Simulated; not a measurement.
# SiC (Moissanite 3C) (F-43m): further runs, part 2 of 2

Earlier steps stand in the parts before.

## Step 4: Relaxation of cell and atoms, PBE, target pressure 5 GPa, at which the enthalpy is minimised

input.yaml

```yaml
crystal:
  lattice:
    - [0.0, 2.179, 2.179]
    - [2.179, 0.0, 2.179]
    - [2.179, 2.179, 0.0]
  atoms:
    - { symbol: Si, position: [0.0, 0.0, 0.0] }
    - { symbol: C, position: [0.75, 0.75, 0.75] }
hamiltonian:
  xc: pbe
  pseudopotentials: { kind: paw }
kpoints:
  mp_grid: { grid: [10, 10, 10] }
scf:
  occupations: { method: fermi_dirac, width: 0.05 }
output:
  forces: true
  stress: true
  eigenvalues: true
  write_density: true
  write_potential: true
  elf: true
  volumetric_format: npy
relax:
  f_tol: 0.01
  max_steps: 40
  cell: { stress_tol: 0.05, p_target: 5.0 }
```

Potentials or basis: built-in PAW.

Started as:

```sh
$ dft run input.yaml --threads 2 --pin off --max-ram 5632MiB --backend cpu --events-out ev --progress --plain --runs-dir out
```

Output:

```text
Warning: RAYON_NUM_THREADS=2 ignored (pool sized by the plan → 2); use --threads N
Engine: dft, aarch64-unknown-linux-gnu
Pseudopotentials: kind: paw
Pseudopotential: Si, paw, valence charge 4, recommended cutoff 420 eV (normal), Si.paw
Pseudopotential: C, paw, valence charge 4, recommended cutoff 420 eV (normal), C.paw
Functional definition: PBE
  parameter kappa = 0.804
  parameter beta = 0.06672455060314922
  exchange = pbe_x(kappa = kappa, mu = beta*pi^2/3)
  correlation = pbe_c(beta = beta)
Crystal: 2 atoms, lattice volume = 20.692 Å³
Basis set: ecut = 420 eV, 411 PW (Γ), exchange–correlation on 48×48×48 points (8 copies of the dense FFT grid, shifted against one another)
Bands: 8, of which v1, the nominal top of the filled ones, is band 4 counted from 1 (3 counted from 0)
Symmetry: 24 space group operations
Space group: F-43m (ITA 216), of the structure as read, at distance tolerance 2.7e-5 Å
k-points: 47 of 1000 (time reversal used)
Non-local potential: Si, projectors of the file, l = 0: 2, l = 1: 2, l = 2: 2
Non-local potential: C, projectors of the file, l = 0: 2, l = 1: 2, l = 2: 1
PAW form: soft (Blöchl's): semilocal exchange-correlation on the pseudo side does not see the compensation charge
PAW one-centre angular grid: Si, 110 points (default); XC on 64 Gauss nodes
PAW one-centre angular grid: C, 110 points (default); XC on 64 Gauss nodes
Initial density: superposition of atomic densities (neutral atoms: chi_scale 0, normalization atom), corrected by the library's trained network
Initial wavefunctions: pseudopotential atomic-orbital guess
Functional: x = pbe(κ = 0.804, μ = 0.2195149727645171), c = pbe(β = 0.06672455060314922)
SCF iter   1: F=—  HF=-887.157013 eV  |F-HF|=—  |Δ(HF+E_count)|=         —  Δρ=2.27e-3  dr2=1.09e-3  ethr=1.77e-3  ⟨swp⟩=5.6  Hψ=3058  notcnv=0
preconditioner: auto → none  [insulator: Δε(μ)=1.336 eV  Ē_g=14.040 eV  σ=0.050 eV  W_gap=1.00  n_scr=0 (ndim 8)  ℏωp=23.1 eV  f_vac=0.000  D(μ)=0.00/eV (n_scr^D=0)  ε∞_Penn≈3.7]
[... 46 lines left out ...]
Fermi energy:    10.270198 eV
--- Per-component energies (eV) ---
  E_band       = 29.296163
  E_kinetic    = 136.132536
  E_local      = -103.952478  (includes V_loc(G=0)·N_el)
  E_nonlocal   = 51.944730
  E_hartree    = 31.984012
  E_xc         = -105.638168
  E_vxc        = -109.545420  (∫ρ·V_xc dr)
  E_paw        = -612.127052  (= ΣΔE_a)
  E_vpaw       = -9.251254  (= ΣTr[D̂ρ^β])
  E_aug_tail   = 0.000014  (compensation charges beyond the density's cutoff)
  E_ewald      = -285.496567
  E_smearing   = -0.000000  (= −TS)
  E_closure    = 0.000000  (closes the sum)
  Σ components = -887.152973   (vs F -887.152973, Δ=0.00e0)
--- Forces (eV/Å), atoms counted from 1 ---
  atom   1  Si    -0.00000000    -0.00000000     0.00000000
  atom   2  C      0.00000000    -0.00000000    -0.00000000
  max |Σ_I F_I| component: 1.02e-16 eV/Å
--- Stress (GPa, compression-positive) ---
        4.983515       0.000000       0.000000
        0.000000       4.983515       0.000000
        0.000000       0.000000       4.983515
  P = ⅓ Tr σ = 4.9835 GPa (49.835 kbar)
--- Band table (eV; the first three rows and the last of 47) ---
  k-point 0: bands = ["-5.8886", "9.5742", "9.5742", "9.5742", "15.8755", "16.9362", "16.9362", "16.9362"]
  k-point 1: bands = ["-5.6921", "8.5649", "9.4406", "9.4406", "16.1319", "17.1800", "17.1800", "17.2152"]
  k-point 2: bands = ["-5.1110", "6.4382", "9.1334", "9.1334", "15.8391", "17.5366", "17.5366", "18.4175"]
  k-point 46: bands = ["-0.6243", "2.4254", "4.7494", "4.9752", "14.2687", "17.6810", "19.6624", "20.8412"]
--- Relaxed structure (3 steps of the walk, 3 accepted, 1 SCFs on fresh bases) ---
  F+E_penalty+E_count = -887.15297311 eV   max|allowed force component| = 1.434e-16 eV/Å   (the final SCF, on the basis selected at the relaxed cell)
  cell:  # Å, volume = 20.5374 Å³
    - [1.605042190362111e-33, 2.1735597837119536, 2.1735597837119536]
    - [2.1735597837119536, 2.7228394300785812e-33, 2.1735597837119536]
    - [2.1735597837119536, 2.1735597837119536, 1.2738430082238975e-33]
  atoms:
    - { symbol: Si, position: [2.522682445895014e-34, -1.8782015290605214e-34, -2.2464763386802313e-34] }
    - { symbol: C, position: [0.7500000000000001, 0.7500000000000001, 0.7500000000000001] }
```

v_z.tsv:

```text
# z_ang	v_es[eV]	v_tot[eV]
# format = dft-planar-average/11
# xc	pbe
# density_cutoff_ev	1680
# datasets	Si=:simpson_from_first_knot:soft	C=:simpson_from_first_knot:soft
# lattice	0.000000000	2.173559784	2.173559784
# lattice	2.173559784	0.000000000	2.173559784
# lattice	2.173559784	2.173559784	0.000000000
# sites	2
# site	14	-0.000000000	0.000000000	0.000000000
# site	6	3.260339676	3.260339676	3.260339676
0.000000	-4.308348e0	-1.739481e1
0.128078	-3.375800e0	-1.590836e1
0.256156	-2.170497e0	-1.403999e1
0.384235	-5.882157e-1	-1.172821e1
0.512313	1.328577e0	-9.066503e0
0.640391	3.471549e0	-6.312820e0
[... 16 lines left out ...]
2.817721	-5.728554e0	-1.943227e1
2.945799	-5.115077e0	-1.859725e1
```

It took 2.4 s on 2 threads of Arm Neoverse V2, shared host; peak memory 0.28 GiB.

What came out:

* Free energy: -887.1530 eV
* Relaxed volume: 10.27 Å³/atom
* Relaxed cell: a = 3.074 Å, b = 3.074 Å, c = 3.074 Å, α = 60.00°, β = 60.00°, γ = 60.00°
* Space group after relaxing (to 0.05 Å): F-43m (No. 216)
* Energy change on relaxing (the enthalpy is what falls): +2.0 meV/atom
* Ionic steps: 4
* Pressure after relaxing: 5.0 GPa
* Band gap on the k mesh: 1.35 eV, indirect (least direct gap 4.55 eV)

Step by step:
| step | energy change (eV) | largest force (eV/Å) | volume (Å³) |
| --- | --- | --- | --- |
| 1 | 0.0000 | 0.0000 | 20.69 |
| 2 | 0.0018 | 0.0000 | 20.61 |
| 3 | 0.0037 | 0.0000 | 20.54 |
| 4 | 0.0040 | 0.0000 | 20.54 |

Final structure:
```
Si C
1.0
     0.00000    2.17356    2.17356
     2.17356    0.00000    2.17356
     2.17356    2.17356    0.00000
Si C
1 1
Cartesian
  0.0000 0.0000 0.0000
  3.2603 3.2603 3.2603
```

Caveat: the plane-wave basis is chosen anew once the cell has moved, so the energies of steps on either side of that aren't comparable.

## Step 5: Relaxation of cell and atoms, PBE, target pressure 10 GPa, at which the enthalpy is minimised

Changes to input.yaml since step 4:

```diff
@@ -19,6 +19,2 @@
   eigenvalues: true
-  write_density: true
-  write_potential: true
-  elf: true
-  volumetric_format: npy
 relax:
@@ -26,2 +22,2 @@
   max_steps: 40
-  cell: { stress_tol: 0.05, p_target: 5.0 }
+  cell: { stress_tol: 0.05, p_target: 10.0 }
```

Started as:

```sh
$ dft run input.yaml --threads 2 --pin off --max-ram 5632MiB --backend cpu --events-out ev --progress --plain --runs-dir out
```

Run time: 3.9 s. Hardware: 2 threads of Arm Neoverse V2, shared host; peak memory 0.27 GiB.

Results (log left out):

```
Free energy                                            : -887.1334 eV
Relaxed volume                                         : 10.06 Å³/atom
Relaxed cell                                           : a = 3.053 Å, b = 3.053 Å, c = 3.053 Å, α = 60.00°, β = 60.00°, γ = 60.00°
Space group after relaxing (to 0.05 Å)                 : F-43m (No. 216)
Energy change on relaxing (the enthalpy is what falls) : +11.8 meV/atom
Ionic steps                                            : 7
Pressure after relaxing                                : 10.0 GPa
Band gap on the k mesh                                 : 1.33 eV, indirect (least direct gap 4.57 eV)
```

The path:
| step | energy change (eV) | largest force (eV/Å) | volume (Å³) |
| --- | --- | --- | --- |
| 1 | 0.0000 | 0.0000 | 20.69 |
| 2 | 0.0100 | 0.0000 | 20.36 |
| 3 | 0.0229 | 0.0000 | 20.11 |
| 4 | 0.0223 | 0.0000 | 20.12 |
| 5 | 0.0232 | 0.0000 | 20.12 |
| 6 | 0.0236 | 0.0000 | 20.11 |
| 7 | 0.0236 | 0.0000 | 20.11 |

Final structure:
```
Si C
1.0
     0.00000    2.15856    2.15856
     2.15856    0.00000    2.15856
     2.15856    2.15856    0.00000
Si C
1 1
Direct
  0.00000 0.00000 0.00000
  0.75000 0.75000 0.75000
```

Levels at points of the mesh, in eV from the valence-band top:
```csv
k point,band 2,band 3,band 4,band 5,band 6,band 7
"(0.00, 0.00, 0.00)",0.00,0.00,0.00,6.54,7.51,7.51
"(0.00, 0.00, -0.50)",-8.69,-1.06,-1.06,5.69,7.34,7.34
"(0.00, -0.50, -0.50)",-7.89,-3.24,-3.24,1.33,4.43,14.35
```

Caveat: the plane-wave basis is chosen anew once the cell has moved, so the energies of steps on either side of that aren't comparable. As with any semilocal functional, this PBE gap is likely too small.

## Step 6: Relaxation of cell and atoms, PBE, target pressure 20 GPa, at which the enthalpy is minimised

Changes to input.yaml since step 5:

```diff
@@ -22,2 +22,2 @@
   max_steps: 40
-  cell: { stress_tol: 0.05, p_target: 10.0 }
+  cell: { stress_tol: 0.05, p_target: 20.0 }
```

Potentials or basis: built-in PAW.

Started as:

```sh
$ dft run input.yaml --threads 2 --pin off --max-ram 5632MiB --backend cpu --events-out ev --progress --plain --runs-dir out
```

It took 4.1 s on 2 threads of Arm Neoverse V2, shared host; peak memory 0.27 GiB.

It converged, with:

* Free energy: -887.0653 eV
* Relaxed volume: 9.69 Å³/atom
* Relaxed cell: a = 3.015 Å, b = 3.015 Å, c = 3.015 Å, α = 60.00°, β = 60.00°, γ = 60.00°
* Space group after relaxing (to 0.05 Å): F-43m (No. 216)
* Energy change on relaxing (the enthalpy is what falls): +45.8 meV/atom
* Ionic steps: 7
* Pressure after relaxing: 20.0 GPa
* Band gap on the k mesh: 1.30 eV, indirect (least direct gap 4.61 eV)

Step by step:
```csv
step,energy change (eV),largest force (eV/Å),volume (Å³)
1,0.0000,0.0000,20.69
2,0.0395,0.0000,19.88
3,0.0938,0.0000,19.35
4,0.0885,0.0000,19.39
5,0.0901,0.0000,19.39
6,0.0917,0.0000,19.38
7,0.0917,0.0000,19.38
```

Final structure:
```
Si C
1.0
     0.00000    2.13196    2.13196
     2.13196    0.00000    2.13196
     2.13196    2.13196    0.00000
Si C
1 1
Direct
  0.00000 0.00000 0.00000
  0.75000 0.75000 0.75000
```

Levels at points of the mesh, in eV from the valence-band top:
```csv
k point,band 1,band 2,band 3,band 4,band 5,band 6,band 7,band 8
"(0.00, 0.00, 0.00)",-15.93,0.00,0.00,0.00,6.98,7.78,7.78,7.78
"(0.00, 0.00, -0.50)",-12.11,-8.91,-1.07,-1.07,6.03,7.50,7.50,10.41
"(0.00, -0.50, -0.50)",-10.59,-8.01,-3.31,-3.31,1.30,4.56,14.79,14.79
```

Caveat: the plane-wave basis is chosen anew once the cell has moved, so the energies of steps on either side of that aren't comparable. A k mesh can miss the band edges.

## Step 7: The runs side by side

```csv
cell,target pressure (GPa),gap on the mesh (eV),pressure (GPa)
relaxed,-,1.37,0.0
relaxed to 2 GPa,2,1.36,2.0
relaxed to 5 GPa,5,1.35,5.0
relaxed to 10 GPa,10,1.33,10.0
relaxed to 20 GPa,20,1.30,20.0
```

Alike in all rows: task relaxation of cell and atoms; level PBE; potentials or basis built-in PAW; no spin polarisation; k mesh 10 × 10 × 10; cutoff (eV) 420; smearing fermi-dirac 0.05 eV.

Caveats: the plane-wave basis is chosen anew once the cell has moved, so the energies of steps on either side of that aren't comparable.

Total energies depend on the potentials used, so only differences within one code and one set of settings carry meaning.
